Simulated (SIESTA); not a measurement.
Cu3Pt under changes of volume

One of the cells (12.766 Å³/atom); the others are scaled copies at fixed shape and fractional positions:

```
Pt Cu
1.0
     3.71000    0.00000    0.00000
     0.00000    3.71000    0.00000
     0.00000    0.00000    3.71000
Pt Cu
1 3
Direct
  0.00000 0.00000 0.00000
  0.50000 0.50000 0.00000
  0.50000 0.00000 0.50000
  0.00000 0.50000 0.50000
```

- Program: SIESTA 5.4.2
- Functional: PBEsol
- Potentials or basis: PseudoDojo 0.4 standard (PBEsol files)
- Basis: DZP (energy shift 0.003 Ry; two zetas on semicore shells)
- Grid cutoff: 800 Ry
- Energy shift: 0.003 Ry
- k mesh: 7 × 7 × 7
- Occupations: fermi-dirac, width 0.05 eV
- Spin: no spin polarisation

```csv
volume (Å³/atom),energy over the lowest point (meV/atom),pressure (GPa)
12.000,7.09,6.5
12.256,0.09,2.3
12.511,0.00,-2.1
12.766,6.52,-5.9
13.022,18.67,-9.2
13.277,?,?
13.532,56.17,-14.4
```

Task: What does the run at 13.277 Å³/atom give?

Result: Energy over the lowest point 35.28 meV/atom; pressure -11.6 GPa.

Worked out: A Birch-Murnaghan fit of order 3 (a polynomial in V^(-2/3)) to the other rows has its minimum at 12.38 Å³/atom with B0 = V·E''(V) = 207 GPa and B' = 5.8. It gives 35.33 meV/atom at 13.277 Å³/atom, against the run's 35.28, and -dE/dV = -11.9 GPa, against -11.6.

Energies are extrapolated to zero smearing.

Caveats: short orbitals over semicore shells can move pressures by several GPa; the basis of atomic orbitals isn't converged, which shifts pressures, moduli and gaps.

Cost: 7 timed runs behind this (PBEsol single point; inputs of 4 atoms) took 56 to 74 s of wall time each (median 60 s), on one thread of Intel Xeon 6975P-C (Granite Rapids). Launch command of the longest: `siesta < Cu3Pt.fdf > Cu3Pt.out 2>&1`. The hosts were shared with other jobs.
